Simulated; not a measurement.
# MgNi$_{3}$C: do energies and stresses tell the same story?

Method: DFT PBE, scalar-relativistic, plane waves, PAW.

Settings: cutoff 420 eV, Γ-centred mesh 10×10×10 on the computed 5-atom cell, Gaussian smearing of 0.10 eV; no spin polarisation.

Relaxed cell: Pm-3m, a = 3.819 Å, b = 3.819 Å, c = 3.819 Å, α = 90.00°, β = 90.00°, γ = 90.00°, 5 atoms in the primitive cell. Whether it is the stable form of this composition wasn't checked.

Energies at zero smearing and pressures from the stress tensor, at volumes with shape and atoms relaxed:
```csv
V (Å³/atom),E − E(first) (meV/atom),P (GPa)
9.800,0.00,29.58
10.134,-51.61,20.27
10.468,-85.37,12.38
10.803,-103.96,5.69
11.137,-109.71,0.01
11.471,-104.55,-4.81
11.805,-90.13,-8.90
12.250,-58.87,-13.41
```

Task: Check P = −dE/dV between neighbouring volumes, and get the bulk modulus from the pressures alone.

Result: With 1 eV/Å³ = 160.2 GPa:
```json
{"middle V (Å³/atom)": "9.967", "−ΔE/ΔV (GPa)": "24.752", "mean P (GPa)": "24.923"}
{"middle V (Å³/atom)": "10.301", "−ΔE/ΔV (GPa)": "16.186", "mean P (GPa)": "16.323"}
{"middle V (Å³/atom)": "10.636", "−ΔE/ΔV (GPa)": "8.919", "mean P (GPa)": "9.035"}
{"middle V (Å³/atom)": "10.970", "−ΔE/ΔV (GPa)": "2.758", "mean P (GPa)": "2.852"}
{"middle V (Å³/atom)": "11.304", "−ΔE/ΔV (GPa)": "-2.477", "mean P (GPa)": "-2.396"}
{"middle V (Å³/atom)": "11.638", "−ΔE/ΔV (GPa)": "-6.915", "mean P (GPa)": "-6.852"}
{"middle V (Å³/atom)": "12.028", "−ΔE/ΔV (GPa)": "-11.242", "mean P (GPa)": "-11.152"}
```

The two differ by 0.17 GPa at most. The mean of two end pressures misses the average over a step by about ΔV² P″/12, up to 0.13 GPa here; with that taken off 0.04 GPa remains. The stress is the derivative of the free energy, not of the energy at zero smearing, and with free energies 0.01 GPa remains. Around V = 11.137 Å³/atom, the two neighbours give B = −V ΔP/ΔV = 11.137 × 10.50 / 0.668 = 174.9 GPa, against B0 = 173.9 GPa from the Birch–Murnaghan fit of the energies.

A ferromagnetic start lost its moments in a first run, so spin was left out; other magnetic orders weren't tried.

Wall-clock times with 5 atoms in the input, where recorded: PBE single point (8 runs), 6.1 to 75 s each; PBE cell relaxation, 32 s. They ran on one thread of Arm Neoverse V1. Launch command: `dft run input.yaml --threads 1 --pin off --max-ram 2560MiB --backend cpu --events-out ev --progress --plain --runs-dir out`. The times give a sense of scale, and aren't a controlled comparison. The hosts were shared, and the program was a development build.
